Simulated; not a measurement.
**Ba7Al10: a trial structure relaxed**

Aim: relax Ba7Al10 from this start, structure listed in a database for this formula (R-3m, No. 166), and see where it ends.

Program: an electronic-structure code. Level of theory: DFT PBE, scalar-relativistic, plane waves, PAW. These are calculated values, not measurements.

## 1. The starting structure

It takes space group R-3m (No. 166, trigonal). Conventional cell: a = 6.067 Å, b = 6.067 Å, c = 49.564 Å, α = 90.00°, β = 90.00°, γ = 120.00°. Ba (site symmetry 3m) has 10 Al at 3.51 to 3.58 Å and 4 Ba at 3.78 to 3.96 Å as nearest neighbours. Ba (site symmetry 3m) is surrounded by 9 Al at 3.51 to 3.58 Å and 4 Ba at 3.74 to 3.78 Å. Ba (site symmetry -3m) is surrounded by 12 Al at 3.91 to 4.09 Å and 6 Ba at 3.96 Å. Ba (site symmetry 3m) is surrounded by 7 Al at 3.62 to 3.80 Å and 3 Ba at 3.74 Å. Around Al (site symmetry 3m) lie 3 Al at 2.74 Å. Al (site symmetry 3m) has 3 Al at 2.72 Å as nearest neighbours. Al (site symmetry m) has 4 Al at 2.72 to 2.89 Å as nearest neighbours.

Coordinates:

```cif
data_structure
_symmetry_space_group_name_H-M 'P 1'
_symmetry_Int_Tables_number 1
_cell_length_a 16.8887
_cell_length_b 16.8887
_cell_length_c 16.8887
_cell_angle_alpha 20.695
_cell_angle_beta 20.695
_cell_angle_gamma 20.695
_cell_volume 526.67
loop_
_atom_site_label
_atom_site_type_symbol
_atom_site_fract_x
_atom_site_fract_y
_atom_site_fract_z
_atom_site_occupancy
Ba1 Ba 0.87073 0.87073 0.87073 1
Ba2 Ba 0.12927 0.12927 0.12927 1
Ba3 Ba 0.94694 0.94694 0.94694 1
Ba4 Ba 0.05306 0.05306 0.05306 1
Ba5 Ba 0.50000 0.50000 0.50000 1
Ba6 Ba 0.64014 0.64014 0.64014 1
Ba7 Ba 0.35986 0.35986 0.35986 1
Al1 Al 0.71685 0.71685 0.71685 1
Al2 Al 0.28315 0.28315 0.28315 1
Al3 Al 0.79847 0.79847 0.79847 1
Al4 Al 0.20153 0.20153 0.20153 1
Al5 Al 0.89250 0.41677 0.41677 1
Al6 Al 0.41677 0.41677 0.89250 1
Al7 Al 0.41677 0.89250 0.41677 1
Al8 Al 0.10750 0.58323 0.58323 1
Al9 Al 0.58323 0.58323 0.10750 1
Al10 Al 0.58323 0.10750 0.58323 1
```

## 2. Quick check of gap, pressure and forces

The input, input.yaml:

```yaml
crystal:
  lattice:
    - [3.0335425644, 1.7514166162, 16.52142798]
    - [-3.0335425644, 1.7514166162, 16.52142798]
    - [0.0, -3.5028332323, 16.52142798]
  atoms:
    - { symbol: Ba, position: [0.87073433, 0.87073433, 0.87073433] }
    - { symbol: Ba, position: [0.12926567, 0.12926567, 0.12926567] }
    - { symbol: Ba, position: [0.94693845, 0.94693845, 0.94693845] }
    - { symbol: Ba, position: [0.05306155, 0.05306155, 0.05306155] }
    - { symbol: Ba, position: [0.5, 0.5, 0.5] }
    - { symbol: Ba, position: [0.64014436, 0.64014436, 0.64014436] }
    - { symbol: Ba, position: [0.35985564, 0.35985564, 0.35985564] }
    - { symbol: Al, position: [0.71684714, 0.71684714, 0.71684714] }
    - { symbol: Al, position: [0.28315286, 0.28315286, 0.28315286] }
    - { symbol: Al, position: [0.79847231, 0.79847231, 0.79847231] }
    - { symbol: Al, position: [0.20152769, 0.20152769, 0.20152769] }
    - { symbol: Al, position: [0.89249898, 0.41677118, 0.41677117] }
    - { symbol: Al, position: [0.41677118, 0.41677117, 0.89249898] }
    - { symbol: Al, position: [0.41677117, 0.89249898, 0.41677118] }
    - { symbol: Al, position: [0.10750102, 0.58322882, 0.58322883] }
    - { symbol: Al, position: [0.58322882, 0.58322883, 0.10750102] }
    - { symbol: Al, position: [0.58322883, 0.10750102, 0.58322882] }
basis:
  ecutwfc: 420
kpoints:
  mp_grid: { grid: [6, 6, 6] }
hamiltonian:
  xc: pbe
scf:
  occupations: { method: gaussian, width: 0.1 }
  lower_state_search: "off"
output:
  forces: true
  stress: true
  eigenvalues: true
```

The run is started by

```
dft run input.yaml --threads 4 --pin off --max-ram 10240MiB --backend cpu --events-out ev --progress --plain --runs-dir out
```

The log of the run, shortened:

```text
Warning: RAYON_NUM_THREADS=4 ignored (pool sized by the plan → 4); use --threads N
[...]
Pseudopotentials: kind: paw
Pseudopotential: Ba, paw, valence charge 10, recommended cutoff 420 eV (normal), Ba.paw
Pseudopotential: Al, paw, valence charge 3, recommended cutoff 420 eV (normal), Al.paw
Functional definition: PBE
[...]
Crystal: 17 atoms, lattice volume = 526.670 Å³
Basis set: ecut = 420 eV, 10297 PW (Γ), FFT grids on a1−a3, a2−a3, a3, exchange–correlation on 90×90×240 points (8 copies of the dense FFT grid, shifted against one another)
Bands: 67, of which v1, the nominal top of the filled ones, is band 50 counted from 1 (49 counted from 0)
Symmetry: 12 space group operations
Space group: R-3m (ITA 166), of the structure as read, at distance tolerance 8.1e-5 Å
k-points: 32 of 216
[...]
SCF iter   1: F=—  HF=-47026.074864 eV  |F-HF|=—  |Δ(HF+E_count)|=         —  Δρ=1.72e-3  dr2=2.03e-1  ethr=1.77e-3  ⟨swp⟩=14.8  Hψ=15928  notcnv=0
[...]
SCF iter   7: F=-47026.060767 eV  HF=-47026.060767 eV  |F-HF|=6.38e-9  |Δ(HF+E_count)|=   2.10e-9  Δρ=9.31e-7  dr2=1.37e-8  ethr=1.00e-10  ⟨swp⟩=13.1  Hψ=11763  notcnv=0
[...]
SCF converged after 7 iterations
Free energy (F): -47026.060767 eV
[...]
E sigma→0 (E₀):  -47026.045013 eV
Entropy (-TS):   -0.031507 eV (-1.853 meV/atom)
Fermi energy:    7.283065 eV
[...]
--- Forces (eV/Å), atoms counted from 1 ---
  atom   1  Ba     0.00000000     0.00000000     0.01997083
  atom   2  Ba     0.00000000    -0.00000000    -0.01997083
  atom   3  Ba     0.00000000    -0.00000000    -0.05357836
  atom   4  Ba     0.00000000     0.00000000     0.05357836
  atom   5  Ba    -0.00000000     0.00000000     0.00000000
  atom   6  Ba     0.00000000    -0.00000000    -0.02443113
  atom   7  Ba     0.00000000     0.00000000     0.02443113
  atom   8  Al     0.00000000    -0.00000000    -0.13957425
[...]
--- Stress (GPa, compression-positive) ---
       -0.195902       0.000000       0.000000
        0.000000      -0.195902      -0.000000
        0.000000      -0.000000      -0.313718
  P = ⅓ Tr σ = -0.2352 GPa (-2.352 kbar)
--- Band table (eV; the first three rows and the last of 32) ---
[...]
```

Wall time 11 s (4 threads of Intel Xeon 6975P-C (Granite Rapids), shared host); peak memory 1.8 GiB.

Read-out: pressure -0.2 GPa, largest force 0.14 eV/Å, gap on this mesh none (metal).

(Continued in part 2 of 2.)
